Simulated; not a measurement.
## Straining HfCo

These are results of DFT PBEsol, scalar-relativistic, plane waves, PAW, not measurements. Run with 420 eV cutoff, 14×14×14 k-mesh, Gaussian smearing of 0.10 eV, no spin polarisation.

Starting point, cell and atoms relaxed:

```
CELL_PARAMETERS angstrom
3.11002 0.00000 0.00000
0.00000 3.11002 0.00000
0.00000 0.00000 3.11002
ATOMIC_POSITIONS crystal
Hf 0.50000 0.50000 0.50000
Co 0.00000 0.00000 0.00000
```

Deformation: c alone is stretched, the rest of the cell is held and the atoms relax, all within the symmetry that the strain leaves. Energies are extrapolated to zero smearing. Stress is positive in compression, on the Cartesian axes of the cell above.

Spin–orbit coupling is left out, which can shift energies with elements as heavy as these.

```
strain (%)  ΔE (meV/atom) a (Å) b (Å) c (Å)  σxx (GPa)  σyy (GPa)  σzz (GPa)
      -6.0              ?  3.110  3.110  2.923          ?          ?          ?
      -4.0           16.2  3.110  3.110  2.986       6.82       6.82       9.84
      -2.0            3.7  3.110  3.110  3.048       3.37       3.37       4.44
      +0.0            0.0  3.110  3.110  3.110       0.00       0.00       0.00
      +2.0              ?  3.110  3.110  3.172          ?          ?          ?
      +4.0           17.7  3.110  3.110  3.234      -5.14      -5.14      -9.47
      +6.0           39.5  3.110  3.110  3.297      -7.44      -7.44     -13.24
```

Fill in the row at -6.0 %.

ΔE 40.6 meV/atom; σxx 10.46 GPa; σyy 10.46 GPa; σzz 16.18 GPa.

Fill in the row at +2.0 %.

ΔE 4.2 meV/atom; σxx -2.83 GPa; σyy -2.83 GPa; σzz -4.69 GPa.

Run times: 7 of the runs behind this (PBEsol single point; inputs of 2 atoms) took 5.7 to 11 s of wall time each (median 10 s), on one thread (processor not recorded). The program was a development build.
